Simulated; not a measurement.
YCrO4:

```
Y Cr O
1.0
    -3.55600    3.55600    3.12550
     3.55600   -3.55600    3.12550
     3.55600    3.55600   -3.12550
Y Cr O
2 2 8
Direct
  0.75000 0.25000 0.50000
  0.00000 0.00000 0.00000
  0.25000 0.75000 0.50000
  0.50000 0.50000 0.00000
  0.66800 0.85000 0.18200
  0.60000 0.91800 0.68200
  0.66800 0.48600 0.81800
  0.23600 0.91800 0.31800
  0.08200 0.76400 0.68200
  0.15000 0.33200 0.81800
  0.08200 0.40000 0.31800
  0.51400 0.33200 0.18200
```

Base run:

* Program: an electronic-structure code
* Functional: PBEsol
* Potentials or basis: all-electron LAPW, scalar-relativistic
* Cutoff: 542 eV (chosen from the basis error)
* Basis error allowed: 0.002 eV/atom
* k mesh: 6 × 6 × 6
* Occupations: fermi-dirac, width 0.05 eV
* Spin: collinear spin, ferromagnetic start
* Starting moments: [0.0, 0.0, 3.0, 3.0, 0.0, 0.0, 0.0, 0.0, 0.0, 0.0, 0.0, 0.0] μB

Its results: pressure 1.1 GPa; net moment 1.99 μB per cell; site moments Y +0.01; Cr +0.79; O +0.01 μB; largest force 1.297 eV/Å.

Q: The run is repeated on the same cell with these changes: functional from PBEsol to LDA. What comes out?

A: Pressure -3.6 GPa; net moment 1.90 μB per cell; site moments Y +0.01; Cr +0.74; O +0.01 μB; largest force 1.067 eV/Å.

LDA binds more tightly than PBEsol, so the same cell stands under less pressure.

Caveats: only a ferromagnetic start was run, and an antiferromagnetic order may lie lower in energy; forces of over 1 eV/Å show positions far from the minimum, so gaps and moduli don't describe the material at rest.

Wall times with 12 atoms in the input: PBEsol band structure, 2.1 min; LDA band structure, 2.2 min. They ran on 8 threads of Intel Xeon Platinum 8488C (Sapphire Rapids). Launch command: `dft run input.yaml --threads 8 --pin off --max-ram 28672MiB --backend cpu --events-out ev --progress --plain --runs-dir out`. The times give a sense of scale, and aren't a controlled comparison. The hosts were shared, so the times are rough. The program was a development build.
